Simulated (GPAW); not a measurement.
A run of GPAW 26.7.0 is set up as follows.

Contents of run.py:

```python
import numpy as np
from ase.dft.bandgap import bandgap
from ase.io import read, write
from ase.units import GPa
from gpaw import GPAW, PW
from gpaw.spinorbit import soc_eigenstates

atoms = read('POSCAR')

calc = GPAW(mode=PW(600),
            xc='MGGA_X_RSCAN+MGGA_C_RSCAN',
            kpts={'size': (6, 6, 3), 'gamma': True},
            occupations={'name': 'fermi-dirac', 'width': 0.05},
            nbands=24,
            convergence={'density': 1e-05, 'energy': 1e-05},
            maxiter=150,
            txt='gpaw.txt')
atoms.calc = calc
energy = atoms.get_potential_energy()
forces = atoms.get_forces()
stress = atoms.get_stress()
calc.write('gs.gpw')
write('result.traj', atoms)
print(f'Energy: {energy:.6f} eV')
print('Forces (eV/A):')
print(forces.round(4))
print('Stress (GPa):', (stress / GPa).round(3))
print('Fermi level:', round(calc.get_fermi_level(), 4), 'eV')
print(f'Gap: {bandgap(calc)[0]:.4f} eV, direct: {bandgap(calc, direct=True)[0]:.4f} eV')

path = atoms.cell.bandpath('GMKGALHA,LM,KH', npoints=60, eps=1e-4)
bs_calc = calc.fixed_density(kpts=path, symmetry='off', nbands=38,
                             convergence={'bands': 'CBM+6.0', 'eigenstates': 1e-6}, txt='bands.txt')
bs = bs_calc.band_structure()
bs.write('bs.json')
print(f'Gap on the path: {bandgap(bs_calc)[0]:.4f} eV')

soc = soc_eigenstates(bs_calc, theta=54.7, phi=45, ignore_xc_potential=True)
np.savetxt('soc_bands.dat', soc.eigenvalues(), fmt='%.4f')
mesh = soc_eigenstates('gs.gpw', theta=54.7, phi=45, ignore_xc_potential=True)
np.savetxt('soc_mesh.dat', mesh.eigenvalues(), fmt='%.4f')
print('Fermi level with spin-orbit coupling:', round(mesh.fermi_level, 4), 'eV')
```

The input POSCAR:

```
SnS2
1.0
    3.6390000000      0.0000000000      0.0000000000
   -1.8195000000      3.1514664444      0.0000000000
    0.0000000000      0.0000000000      5.8680000000
Sn S
1 2
Direct
    0.0000000000      0.0000000000      0.0000000000
    0.6666666667      0.3333333333      0.7500000000
    0.3333333333      0.6666666667      0.2500000000
```

Potentials or basis: GPAW PAW data sets (gpaw-data 1.2.1), pw.

Launch:

```bash
$ OMP_NUM_THREADS=1 python run.py
```

Question: What does it give for the band gap along the path?

Answer: 1.74 eV, indirect (least direct gap 2.28 eV).

Question: What does it give for the largest force?

Answer: 0.090 eV/Å.

Question: What does it give for the band gap on the k mesh?

Answer: 1.74 eV, indirect (least direct gap 2.34 eV).

Question: Predict the pressure.

Answer: 1.6 GPa.

Levels at the corners of the path, in eV from the valence-band top:
```csv
point,band 23,band 24,band 25,band 26,band 27,band 28,band 29,band 30
Γ,-0.40,-0.40,0.00,0.00,2.40,2.40,4.10,4.10
M,-1.07,-1.07,-0.34,-0.34,2.00,2.00,4.93,4.93
K,-1.48,-1.48,-1.47,-1.47,2.33,2.33,7.40,7.40
Γ,-0.40,-0.40,0.00,0.00,2.40,2.40,4.10,4.10
A,-0.30,-0.30,-0.25,-0.25,3.53,3.53,4.18,4.18
L,-0.78,-0.78,-0.69,-0.69,1.80,1.80,5.11,5.11
H,-0.39,-0.39,-0.38,-0.38,3.42,3.42,5.73,5.73
A,-0.30,-0.30,-0.25,-0.25,3.53,3.53,4.18,4.18
L,-0.78,-0.78,-0.69,-0.69,1.80,1.80,5.11,5.11
M,-1.07,-1.07,-0.34,-0.34,2.00,2.00,4.93,4.93
K,-1.48,-1.48,-1.47,-1.47,2.33,2.33,7.40,7.40
H,-0.39,-0.39,-0.38,-0.38,3.42,3.42,5.73,5.73
```

Caveat: spin-orbit coupling was added after a scalar SCF, so levels and gaps hold it while energy, forces, pressure and moments don't; this program's spin-orbit splittings come out too wide for heavy elements; the PAW data sets were made with another functional, which shifts forces and pressure a little.

The rSCAN band structure behind this (3 atoms in its input) took 2.4 min on one thread of Intel Xeon 6975P-C (Granite Rapids). The host was shared with other jobs.
